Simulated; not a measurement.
How much do the gradients of ThB₄Mo depend on the method?

Cell: a COD entry, ions relaxed with PBE at fixed cell.

```
Th B Mo
1.0
     3.74050   -4.82900    0.00000
     3.74050    4.82900    0.00000
     0.00000    0.00000    3.77100
Th B Mo
2 8 2
Direct
  0.69826 0.30174 0.00000
  0.30174 0.69826 0.00000
  0.37163 0.37163 0.50000
  0.62837 0.62837 0.50000
  0.91032 0.08968 0.50000
  0.08968 0.91032 0.50000
  0.06550 0.37712 0.50000
  0.93450 0.62288 0.50000
  0.37712 0.06550 0.50000
  0.62288 0.93450 0.50000
  0.17166 0.17166 0.00000
  0.82834 0.82834 0.00000
```

Sites (sets of like atoms) are named by element and the number of their first atom in this list.

First run. Level of theory: DFT, PBE, plane waves and PAW, scalar-relativistic, 420 eV cutoff, Γ-centred 6×6×9 k-points, Fermi–Dirac smearing 0.05 eV.

```tsv
site	atom	V_zz (10²¹ V/m²)	η
Th	1	-9.98	0.93
B3	3	0.35	0.79
B5	5	0.56	0.24
B7	7	-0.38	0.06
Mo	11	-2.23	0.40
```

Second run. The same atoms and settings, except that the functional is r2SCAN and the cutoff is 500 eV.

(1) Given the first result, estimate the second.

Results:

(1) 

```tsv
site	atom	V_zz	η	change of V_zz
Th	1	-10.00	0.83	-0.02
B3	3	0.36	0.83	+0.01
B5	5	0.57	0.27	+0.01
B7	7	-0.38	0.03	0.00
Mo	11	2.15	0.45	–
```

The largest change of V_zz along a kept axis is on Th, from -9.98 to -10.00. The whole tensor moves most on Mo, by 1.26 along its most changed direction. On Mo the largest principal value lies along another axis in the second run, so the two V_zz can't be compared directly.

With no gap above 0.1 eV, as in a metal, the gradients converge slowly in k; expect changes of a tenth or more on a denser mesh. Spin–orbit coupling is left out, which shifts gradients on Th by tens of per cent.

Of two timed runs behind this (inputs of 12 atoms), the shorter took 1.7 min of wall time and the longer 2.8 min, on one thread of Arm Neoverse V1. Launch command: `dft run input.yaml --threads 1 --pin off --max-ram 3072MiB --backend cpu --events-out ev --progress --plain --runs-dir out`. The hosts were shared, so the times are rough. The program was a development build.
